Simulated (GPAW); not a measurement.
# HfTe2 (P-3m1) in GPAW: further runs

Runs on HfTe2. Level: PBE. Tasks: single point.

All numbers are computed with GPAW 26.7.0; they aren't measurements. Logs are shortened: lines on timing, memory, paths and dates and some standing lists are left out, and cuts for length are marked. The log counts tension as positive stress, the text compression.

## Step 1: The crystal as given

It takes space group P-3m1 (No. 164, trigonal). The conventional cell has a = 3.992 Å, b = 3.992 Å, c = 7.032 Å, α = 90.00°, β = 90.00°, γ = 120.00°. Hf (site symmetry -3m) has 6 Te at 2.89 Å as nearest neighbours. Around Te (site symmetry 3m) lie 3 Hf at 2.89 Å.

The cell is a database's computed one.

## Step 2: Single point, PBE

Input file run.py:

```python
from ase.dft.bandgap import bandgap
from ase.io import read, write
from ase.units import GPa
from gpaw import GPAW, PW

atoms = read('HfTe2.xyz')

calc = GPAW(mode=PW(600),
            xc='PBE',
            kpts={'size': (8, 8, 4), 'gamma': True},
            occupations={'name': 'methfessel-paxton', 'order': 0, 'width': 0.013000000000000001},
            nbands=24,
            convergence={'density': 1e-05, 'energy': 1e-05},
            maxiter=150,
            txt='gpaw.txt')
atoms.calc = calc
energy = atoms.get_potential_energy()
forces = atoms.get_forces()
stress = atoms.get_stress()
calc.write('gs.gpw')
write('result.traj', atoms)
print(f'Energy: {energy:.6f} eV')
print('Forces (eV/A):')
print(forces.round(4))
print('Stress (GPa):', (stress / GPa).round(3))
print('Fermi level:', round(calc.get_fermi_level(), 4), 'eV')
print(f'Gap: {bandgap(calc)[0]:.4f} eV, direct: {bandgap(calc, direct=True)[0]:.4f} eV')
```

Input file HfTe2.xyz:

```xyz
3
Lattice="3.9924001523 0.0000000000 0.0000000000 -1.9962000762 3.4575199540 0.0000000000 0.0000000000 0.0000000000 7.0323627100" Properties=species:S:1:pos:R:3 pbc="T T T"
Hf     0.0000000000      0.0000000000      0.0000000000
Te     1.9962000763      1.1525066512      5.2932548408
Te    -0.0000000002      2.3050133028      1.7391078692
```

Potentials or basis: GPAW PAW data sets (gpaw-data 1.2.1), pw.

On the command line:

```sh
OMP_NUM_THREADS=1 python run.py
```

gpaw.txt:

```text
__  _  _
 | _ |_)|_||  |
 |__||  | ||/\| - 26.7.0

Input parameters:
  mode=PW(ecut=600.0),
  convergence={'density': 1e-05, 'energy': 1e-05},
  kpts=MonkhorstPack(size=(8, 8, 4), gamma=True),
  maxiter=150,
  nbands=24,
  occupations=Occupations(name='methfessel-paxton', order=0, width=0.013000000000000001),
  xc=XC(name='PBE')

Diagonalizing LCAO Hamiltonian
Converting LCAO to pw mode

             Te

         Te

       Hf

Atoms  # Å, Bohr magnetons
|   | symbol |         x |        y |        z |    initial magnetic moments |
|---|--------|-----------|----------|----------|-----------------------------|
| 0 |     Hf |  0.000000 | 0.000000 | 0.000000 | ( 0.0000,  0.0000,  0.0000) |
| 1 |     Te |  1.996200 | 1.152507 | 5.293255 | ( 0.0000,  0.0000,  0.0000) |
| 2 |     Te | -0.000000 | 2.305013 | 1.739108 | ( 0.0000,  0.0000,  0.0000) |

Unit cell  # Å
| periodic |         x |        y |        z |  lengths |     angles |
|----------|-----------|----------|----------|----------|------------|
|      yes |  3.992400 | 0.000000 | 0.000000 | 3.992400 |  90.000000 |
|      yes | -1.996200 | 3.457520 | 0.000000 | 3.992400 |  90.000000 |
|      yes |  0.000000 | 0.000000 | 7.032363 | 7.032363 | 120.000000 |

Number of symmetries: 12
Symmetry operations  # r_c * U_cc + t_c -> r_c
|    | kind |            matrix            |
|----|------|------------------------------|
|  0 |  σ   |  1, 1, 0,  0,-1, 0,  0, 0, 1 |
|  1 |  S6  |  1, 1, 0, -1, 0, 0,  0, 0,-1 |
|  2 |  E   |  1, 0, 0,  0, 1, 0,  0, 0, 1 |
|  3 |  C2  |  1, 0, 0, -1,-1, 0,  0, 0,-1 |
|  4 |  C2  |  0, 1, 0,  1, 0, 0,  0, 0,-1 |
|  5 |  C3  |  0, 1, 0, -1,-1, 0,  0, 0, 1 |
|  6 |  S6  |  0,-1, 0,  1, 1, 0,  0, 0,-1 |
|  7 |  σ   |  0,-1, 0, -1, 0, 0,  0, 0, 1 |
|  8 |  σ   | -1, 0, 0,  1, 1, 0,  0, 0, 1 |
|  9 |  i   | -1, 0, 0,  0,-1, 0,  0, 0,-1 |
| 10 |  C3  | -1,-1, 0,  1, 0, 0,  0, 0, 1 |
| 11 |  C2  | -1,-1, 0,  0, 1, 0,  0, 0,-1 |

BZ-sampling:
  Number of BZ points: 256
  Number of IBZ points: 35

  Monkhorst-Pack size: [8, 8, 4]
  Monkhorst-Pack shift: [0.0625, 0.0625, 0.125]

K-points  # in reciprocal-cell coordinates
|     |                                coordinates |     weight |
|-----|--------------------------------------------|------------|
|   0 | (  0.00000000,   0.00000000,   0.00000000) | 0.00390625 |
|   1 | (  0.00000000,   0.00000000,   0.25000000) | 0.00781250 |
|   2 | (  0.00000000,   0.00000000,   0.50000000) | 0.00390625 |
|   3 | (  0.12500000,   0.00000000,  -0.25000000) | 0.02343750 |
|   4 | (  0.12500000,   0.00000000,   0.00000000) | 0.02343750 |
|   5 | (  0.12500000,   0.00000000,   0.25000000) | 0.02343750 |
|   6 | (  0.12500000,   0.00000000,   0.50000000) | 0.02343750 |
|   7 | (  0.25000000,  -0.12500000,   0.00000000) | 0.02343750 |
|   8 | (  0.25000000,  -0.12500000,   0.25000000) | 0.04687500 |
|   9 | (  0.25000000,  -0.12500000,   0.50000000) | 0.02343750 |
| ... |                                            |            |
|  34 | (  0.50000000,   0.50000000,   0.50000000) | 0.01171875 |

Plane wave coefficients: 3258
Cutoff: 600.0 eV

Spin-components: 1 (collinear spins)
Bands:           24
Projectors:      16
Spin-degeneracy: 2
Datatype:        complex128

Parallelization:
  kpt:    1
  domain: 1
  band:   1

Density:
  Valence electrons: 24.0
  Components: 1
  Grid points: [24 24 40]
  Charge: 0.0  # |e|

Potential:
  Grid points: [24 24 40]

species:
  Hf:
    name:    Hafnium
    Z:       72.0
    valence: 12
    core:    60
    charge:  0.0  # [|e|]
    compensation charges:
      type: gauss
      rc: 0.41  # [Å]
      lmax: 2
    cutoffs:
      filter: 2.36  # [Å]
      core: 4.02  # [Å]
    projectors
    | kind |    occ | energy [eV] | rcut [Å] |
    |------|--------|-------------|----------|
    |   5s |  2.000 |     -66.831 |    1.397 |
    |   6s |  2.000 |      -5.097 |    1.397 |
    |   5p |  6.000 |     -35.599 |    1.307 |
    |   6p |  0.000 |      -1.401 |    1.307 |
    |   5d |  2.000 |      -2.699 |    1.334 |
    |    d |        |      24.513 |    1.334 |

    Using partial waves for Hf as LCAO basis

  Te:
    name:    Tellurium
    Z:       52.0
    valence: 6
    core:    46
    charge:  0.0  # [|e|]
    compensation charges:
      type: gauss
      rc: 0.36  # [Å]
      lmax: 2
    cutoffs:
      filter: 2.09  # [Å]
      core: 3.17  # [Å]
    projectors
    | kind |    occ | energy [eV] | rcut [Å] |
    |------|--------|-------------|----------|
    |   5s |  2.000 |     -15.089 |    1.180 |
    |   5p |  4.000 |      -5.955 |    1.196 |
    |    s |        |      12.123 |    1.180 |
    |    p |        |      21.256 |    1.196 |
    |    d |        |       0.000 |    1.238 |

    Using partial waves for Te as LCAO basis

Reference energy: -779467.482143  # eV

eigensolver:
  PPCG
  Converge bands: occupied
  niter=2

density mixing:
  MSR1-Mixer
  Pratt-step length: 0.05
  Maximum mixing coefficient: 0.75
  Old densities: 10
  SVD Regularization: 0.005
  Good broyden scale: 1.0
  Trust region scale: 1.0
  Backstep threshold: 4.0
  History deletion threshold: 6.0
  Fourier metric: weight=20.0, sigma=0.015

occupation numbers:
  Methfessel-Paxton:
    width: 0.0130  # eV
    order: 0

poisson solver:
  ecut: 4800.0  # eV

xc functional:
[... 9 lines left out ...]
|iter     | |      energy | eigst |  dens |
|---------|-|-------------|-------|-------|
|iter:   1| |  -16.655961 | -0.25 |       |
|iter:   2| |  -16.589524 | -2.24 | -1.14 |
|iter:   3| |  -16.419740 | -1.93 | -1.18 |
|iter:   4| |  -16.417575 | -2.73 | -1.58 |
|iter:   5| |  -16.419190 | -3.73 | -1.93 |
|iter:   6| |  -16.417302 | -3.96 | -2.17 |
|iter:   7| |  -16.417312 | -5.42 | -3.11 |
|iter:   8| |  -16.417313c| -6.66 | -3.78 |
|iter:   9| |  -16.417313c| -7.90c| -4.35 |
|iter:  10| |  -16.417313c| -8.65c| -5.25c|

Converged in 10 steps
Energy contributions relative to reference atoms: (reference = -779467.482143)

Energy contributions:
  Kinetic:          24.408614
  Coulomb:         -25.691939
  Zero:             -0.120119
  External:          0.000000
  Xc:              -15.013676
  Entropy:          -0.000385
  Spinorbit:         0.000000
  ----------------------------
  Free energy:     -16.417505
  Extrapolated:    -16.417313

dipole moment: (-7.248306, -12.554434, -25.534873)  # |e|*Ang

Fermi level: 5.821
Eigenvalues  # (at kpt = [0.000, 0.000, 0.000])
| band index |      eig [eV] | occ [0-2] |
|------------|---------------|-----------|
|          0 |       -57.104 |     2.000 |
|        ... |               |           |
|          2 |       -25.885 |     2.000 |
|          3 |       -25.884 |     2.000 |
|          4 |        -6.274 |     2.000 |
|          5 |        -5.000 |     2.000 |
|          6 |         0.843 |     2.000 |
|          7 |         3.569 |     2.000 |
[... 8 lines left out ...]
|         16 |         9.759 |     0.000 |
|         17 |         9.937 |     0.000 |
|        ... |               |           |
|         23 |        16.562 |     0.000 |

No gap
No difference between direct/indirect transitions

Forces  # eV/Ang
|        x |        y |        z |
|----------|----------|----------|
|  0.00000 |  0.00000 |  0.00000 |  # Hf   0
|  0.00000 | -0.00000 | -0.20356 |  # Te   1
| -0.00000 |  0.00000 |  0.20356 |  # Te   2

Stress tensor  # eV/Ang^3
|         x |         y |         z |
|-----------|-----------|-----------|
| -0.000602 | -0.000000 |  0.000000 |
| -0.000000 | -0.000602 |  0.000000 |
|  0.000000 |  0.000000 | -0.008309 |

# Writing to gs.gpw (mode='')
```

stdout:

```text
Energy: -16.417313 eV
Forces (eV/A):
[[ 0.      0.      0.    ]
 [ 0.     -0.     -0.2036]
 [-0.      0.      0.2036]]
Stress (GPa): [-0.096 -0.096 -1.331  0.     0.    -0.   ]
Fermi level: 5.8211 eV
Gap: 0.0000 eV, direct: 0.0000 eV
```

Run time: 43 s. Hardware: 1 thread of Arm Neoverse V2, shared host; peak memory 0.23 GiB.

What came out:

```
Free energy            : -16.4175 eV
Pressure               : 0.5 GPa
Largest force          : 0.204 eV/Å
Band gap on the k mesh : none (metal or under the smearing width)
```

Forces on the atoms (eV/Å):
```
Hf   0.000  0.000  0.000
Te   0.000  0.000 -0.204
Te   0.000  0.000  0.204
```

Caveat: this functional lacks dispersion, which binds the layers, so the pressure and a relaxed spacing across them are unreliable. Spin-orbit coupling is left out, which matters for the levels of Hf, Te.

## Step 3: Single point, PBE

Changes to run.py since step 2:

```diff
@@ -10,3 +10,3 @@
             kpts={'size': (8, 8, 4), 'gamma': True},
-            occupations={'name': 'methfessel-paxton', 'order': 0, 'width': 0.013000000000000001},
+            occupations={'name': 'methfessel-paxton', 'order': 0, 'width': 0.014},
             nbands=24,
```

HfTe2.xyz is that of step 2.

Potentials or basis: GPAW PAW data sets (gpaw-data 1.2.1), pw.

On the command line:

```sh
OMP_NUM_THREADS=1 python run.py
```

gpaw.txt:

```text
__  _  _
 | _ |_)|_||  |
 |__||  | ||/\| - 26.7.0

Input parameters:
  mode=PW(ecut=600.0),
  convergence={'density': 1e-05, 'energy': 1e-05},
  kpts=MonkhorstPack(size=(8, 8, 4), gamma=True),
  maxiter=150,
  nbands=24,
  occupations=Occupations(name='methfessel-paxton', order=0, width=0.014),
  xc=XC(name='PBE')

Diagonalizing LCAO Hamiltonian
Converting LCAO to pw mode

             Te

         Te

       Hf

Atoms  # Å, Bohr magnetons
|   | symbol |         x |        y |        z |    initial magnetic moments |
|---|--------|-----------|----------|----------|-----------------------------|
| 0 |     Hf |  0.000000 | 0.000000 | 0.000000 | ( 0.0000,  0.0000,  0.0000) |
| 1 |     Te |  1.996200 | 1.152507 | 5.293255 | ( 0.0000,  0.0000,  0.0000) |
| 2 |     Te | -0.000000 | 2.305013 | 1.739108 | ( 0.0000,  0.0000,  0.0000) |

Unit cell  # Å
| periodic |         x |        y |        z |  lengths |     angles |
[... 169 lines left out ...]
Energy contributions relative to reference atoms: (reference = -779467.482143)

Energy contributions:
  Kinetic:          24.409665
  Coulomb:         -25.692906
  Zero:             -0.120119
  External:          0.000000
  Xc:              -15.013755
  Entropy:          -0.000421
  Spinorbit:         0.000000
  ----------------------------
  Free energy:     -16.417535
  Extrapolated:    -16.417325

dipole moment: (-7.248306, -12.554435, -25.534875)  # |e|*Ang

Fermi level: 5.821
Eigenvalues  # (at kpt = [0.000, 0.000, 0.000])
| band index |      eig [eV] | occ [0-2] |
|------------|---------------|-----------|
|          0 |       -57.104 |     2.000 |
|        ... |               |           |
|          2 |       -25.885 |     2.000 |
|          3 |       -25.884 |     2.000 |
|          4 |        -6.274 |     2.000 |
|          5 |        -5.000 |     2.000 |
|          6 |         0.843 |     2.000 |
|          7 |         3.569 |     2.000 |
[... 8 lines left out ...]
|         16 |         9.759 |     0.000 |
|         17 |         9.937 |     0.000 |
|        ... |               |           |
|         23 |        16.562 |     0.000 |

No gap
No difference between direct/indirect transitions

Forces  # eV/Ang
|        x |        y |        z |
|----------|----------|----------|
|  0.00000 | -0.00000 |  0.00000 |  # Hf   0
|  0.00000 | -0.00000 | -0.20355 |  # Te   1
| -0.00000 |  0.00000 |  0.20355 |  # Te   2

Stress tensor  # eV/Ang^3
|         x |         y |         z |
|-----------|-----------|-----------|
| -0.000604 | -0.000000 |  0.000000 |
| -0.000000 | -0.000604 |  0.000000 |
|  0.000000 |  0.000000 | -0.008311 |

# Writing to gs.gpw (mode='')
```

It took 43 s on 1 thread of Arm Neoverse V2, shared host; peak memory 0.23 GiB.

What came out:

| Item | Value |
| --- | --- |
| Free energy | -16.4175 eV |
| Pressure | 0.5 GPa |
| Largest force | 0.204 eV/Å |
| Band gap on the k mesh | none (metal or under the smearing width) |

Forces on the atoms (eV/Å):
```
Hf   0.000  0.000  0.000
Te   0.000  0.000 -0.204
Te   0.000  0.000  0.204
```

Caveat: this functional lacks dispersion, which binds the layers, so the pressure and a relaxed spacing across them are unreliable. Spin-orbit coupling is left out, which matters for the levels of Hf, Te.

## Step 4: Single point, PBE

Changes to run.py since step 3:

```diff
@@ -5,3 +5,3 @@
 
-atoms = read('HfTe2.xyz')
+atoms = read('POSCAR')
 
@@ -10,3 +10,3 @@
             kpts={'size': (8, 8, 4), 'gamma': True},
-            occupations={'name': 'methfessel-paxton', 'order': 0, 'width': 0.014},
+            occupations={'name': 'methfessel-paxton', 'order': 0, 'width': 0.015},
             nbands=24,
```

Input file POSCAR:

```
HfTe2
1.0
    3.9924001523      0.0000000000      0.0000000000
   -1.9962000762      3.4575199540      0.0000000000
    0.0000000000      0.0000000000      7.0323627100
Hf Te
1 2
Direct
    0.0000000000      0.0000000000      0.0000000000
    0.6666666667      0.3333333333      0.7526993500
    0.3333333333      0.6666666667      0.2473006500
```

On the command line:

```sh
OMP_NUM_THREADS=1 python run.py
```

It took 43 s on 1 thread of Arm Neoverse V2, shared host; peak memory 0.23 GiB.

It converged, with:

```yaml
Free_energy: -16.4176 eV
Pressure: 0.5 GPa
Largest_force: 0.204 eV/Å
Band_gap_on_the_k_mesh: none (metal or under the smearing width)
```

Forces in eV/Å, atoms in the order of the input:
```
Hf   0.000  0.000  0.000
Te   0.000  0.000 -0.204
Te   0.000  0.000  0.204
```

Stress tensor (GPa, compression positive):
```
0.10 0.00 0.00
0.00 0.10 0.00
0.00 0.00 1.33
```

Levels at points of the mesh, in eV from the Fermi level:
```csv
k point,band 10,band 11,band 12,band 13,band 14,band 15
"(0.00, 0.00, 0.00)",-0.28,0.24,0.24,0.81,0.82,0.82
"(0.00, 0.00, 0.50)",-2.22,0.11,0.11,0.81,0.81,1.29
"(0.50, 0.50, 0.00)",-2.39,-2.26,-1.34,0.07,2.27,2.29
"(0.50, 0.50, 0.50)",-2.39,-1.40,-1.11,-0.12,2.27,2.30
```

Caveat: this functional lacks dispersion, which binds the layers, so the pressure and a relaxed spacing across them are unreliable. The run has no spin-orbit coupling, so splittings on Hf, Te are missing.

[end of part 1 of 2]
